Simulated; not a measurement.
All numbers below come from an electronic-structure code, DFT PBE, scalar-relativistic, plane waves, PAW. Settings: cutoff 420 eV, Γ-centred meshes spaced at most about 0.3 Å⁻¹, and about 0.25 Å⁻¹ or finer for metals (2π included), Gaussian smearing. No spin polarisation.

Temperature and zero-point effects are left out.

Task: Which of these relaxed structures of NaH is the lowest in energy?
1.

Space group P6/mmm (No. 191). a = 5.669 Å, b = 5.669 Å, c = 4.017 Å, α = 90.00°, β = 90.00°, γ = 120.00°
| atom | site | symmetry | x | y | z |
| --- | --- | --- | --- | --- | --- |
| Na | 1b | 6/mmm | 0.0000 | 0.0000 | 0.5000 |
| H | 1a | 6/mmm | 0.0000 | 0.0000 | 0.0000 |

2.

Space group P6_3/mmc (No. 194). a = 3.970 Å, b = 3.970 Å, c = 4.882 Å, α = 90.00°, β = 90.00°, γ = 120.00°
```json
{"atom": "Na", "site": "2c", "symmetry": "-6m2", "x": "0.3333", "y": "0.6667", "z": "0.2500"}
{"atom": "H", "site": "2d", "symmetry": "-6m2", "x": "0.3333", "y": "0.6667", "z": "0.7500"}
```

3.

Space group P-6m2 (No. 187). a = 3.308 Å, b = 3.308 Å, c = 3.025 Å, α = 90.00°, β = 90.00°, γ = 120.00°
| atom | site | symmetry | x | y | z |
| --- | --- | --- | --- | --- | --- |
| Na | 1b | -6m2 | 0.0000 | 0.0000 | 0.5000 |
| H | 1c | -6m2 | 0.3333 | 0.6667 | 0.0000 |

4.

Space group P6/mmm (No. 191). a = 5.591 Å, b = 5.591 Å, c = 2.752 Å, α = 90.00°, β = 90.00°, γ = 120.00°
```json
{"atom": "Na", "site": "2c", "symmetry": "-6m2", "x": "0.3333", "y": "0.6667", "z": "0.0000"}
{"atom": "H", "site": "1a", "symmetry": "6/mmm", "x": "0.0000", "y": "0.0000", "z": "0.0000"}
{"atom": "H", "site": "1b", "symmetry": "6/mmm", "x": "0.0000", "y": "0.0000", "z": "0.5000"}
```

Result: 2. The next of these, cell 3, lies 58 meV/atom higher. Forms: cell 2 P6_3/mmc; cell 3 tungsten carbide type, P-6m2; cell 1 P6/mmm; cell 4 P6/mmm. Counting H atoms around Na (those within 1.25 times the shortest such distance or 1.15 times the sum of covalent radii; the shortest distance is added where it is long for a bond): cell 2 has Na 5; cell 3 has Na 6; cell 1 has Na 2; cell 4 has Na 9 from 3.2 Å. Origin: cell 1, cell 3 and cell 4, invented; cell 2, invented, then shaken at random and relaxed again. The lowest form computed isn't among them: it has the rock salt type, space group Fm-3m (No. 225), 14.1 Å³/atom, is reached from a cell as deposited in COD and lies 25 meV/atom below the best shown.

No dispersion correction is applied, so the spacing and binding between layers, chains or molecules are poorly described (P6/mmm at 55.9 Å³/atom), and this can change margins and order among such cells. With hydrogen, zero-point motion can shift such differences by 10 meV/atom or more. Cells relaxed within their symmetry can be saddle points. Some types were kept out of the candidates beforehand, so the set may lack a known form.
